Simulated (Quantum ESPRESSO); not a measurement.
SmO under changes of volume

One of the cells (15.927 Å³/atom); the others are scaled copies at fixed shape and fractional positions:

```
Sm O
1.0
     0.00000    2.51600    2.51600
     2.51600    0.00000    2.51600
     2.51600    2.51600    0.00000
Sm O
1 1
Direct
  0.00000 0.00000 0.00000
  0.50000 0.50000 0.50000
```

| Item | Value |
| --- | --- |
| Program | Quantum ESPRESSO 7.5 |
| Functional | PBE |
| Potentials or basis | SSSP 1.3 efficiency PBE |
| Cutoff | 748 eV |
| Density cutoff | 5987 eV |
| k mesh | 9 × 9 × 9 |
| Occupations | fermi-dirac, width 0.05 eV |
| Spin | collinear spin, ferromagnetic start |
| Starting moments | [5.0, 0.0] μB |

```tsv
volume (Å³/atom)	energy over the lowest point (meV/atom)	pressure (GPa)	moment (μB per cell)
14.971	22.34	8.0	5.80
15.290	9.60	5.0	5.81
15.608	2.40	2.4	5.82
15.927	0.00	0.1	5.84
16.245	1.75	-1.8	5.86
16.564	7.27	-3.6	5.88
16.883	?	?	?
```

**Question.** What does the run at 16.883 Å³/atom give?

**Answer.** Energy over the lowest point 16.09 meV/atom; pressure -5.2 GPa; moment 5.90 μB per cell.

Worked out: A Birch-Murnaghan fit of order 3 (a polynomial in V^(-2/3)) to the other rows has its minimum at 15.94 Å³/atom with B0 = V·E''(V) = 105 GPa and B' = 5.6. It gives 15.99 meV/atom at 16.883 Å³/atom, against the run's 16.09, and -dE/dV = -5.1 GPa, against -5.2. A straight line through the other rows of the moment, of slope 0.0511 μB per Å³/atom, extrapolates to 5.89 μB, against the run's 5.90.

Energies are extrapolated to zero smearing.

Caveats: the magnetic or orbital state may not be the lowest; without U or exact exchange the f levels are misplaced, which can close gaps and shift moments and volumes.

Run times: 7 timed runs behind this (PBE single point; inputs of 2 atoms) took 93 s to 2.9 min of wall time each (median 1.7 min), on one thread of Arm Neoverse V1. Launch command: `OMP_NUM_THREADS=1 pw.x -in pw.in > pw.out`. The hosts were shared with other jobs, which can slow a run.
